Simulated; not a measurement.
**LaSb: from pressures at one cell to lattice constants**

```xyz
2
Lattice="0.0000 3.2450 3.2450 3.2450 0.0000 3.2450 3.2450 3.2450 0.0000" Properties=species:S:1:pos:R:3 pbc="T T T"
La    0.0000    0.0000    0.0000
Sb    3.2450    3.2450    3.2450
```

The cell is COD entry 1537613, as deposited and not checked against the literature; nothing was relaxed.

Spin–orbit coupling is left out, though it moves levels of the heavy atoms by tenths of an eV or more.

All-electron LAPW, scalar-relativistic.

Numerical set-up: a Γ-centred 10×10×10 k mesh, Fermi–Dirac smearing of 0.05 eV, basis error target 1 meV/atom, no spin polarisation.

With PBE, a Birch–Murnaghan fit over five volumes gives V0 = 35.13 Å³/atom, B0 = 52.0 GPa and B0′ = 4.07. At the listed cell (34.17 Å³/atom) the functionals give these pressures:

| functional | P (GPa) |
| --- | --- |
| PBE | 1.52 |
| LDA | -2.29 |
| PBEsol | -0.93 |
| r²SCAN | 2.00 |

Taking the stiffness at this cell, B = B0 + B0′P = 58.2 GPa, to hold for all functionals, estimate each one's zero-pressure volume for this shape.

Murnaghan's form from the cell, V0 = V (1 − B0′P/B)^(−1/B0′), gives LDA 32.95, PBEsol 33.64, r²SCAN 35.46 Å³/atom, against 35.13 for PBE; in length, LDA -2.1 %, PBEsol -1.4 %, r²SCAN +0.3 % from PBE. Each functional's own stiffness differs, by 20 to 30 % at times, and the shifts of volume are uncertain by as much.

Timing: 8 timed runs behind this (inputs of 2 atoms) took 15 to 30 s of wall time each (median 18 s), on one thread (processor not recorded). Launch command of the longest: `dft run input.yaml --threads 1 --pin off --max-ram 2048MiB --backend cpu --events-out ev --progress --plain --runs-dir out`. The program was a development build.
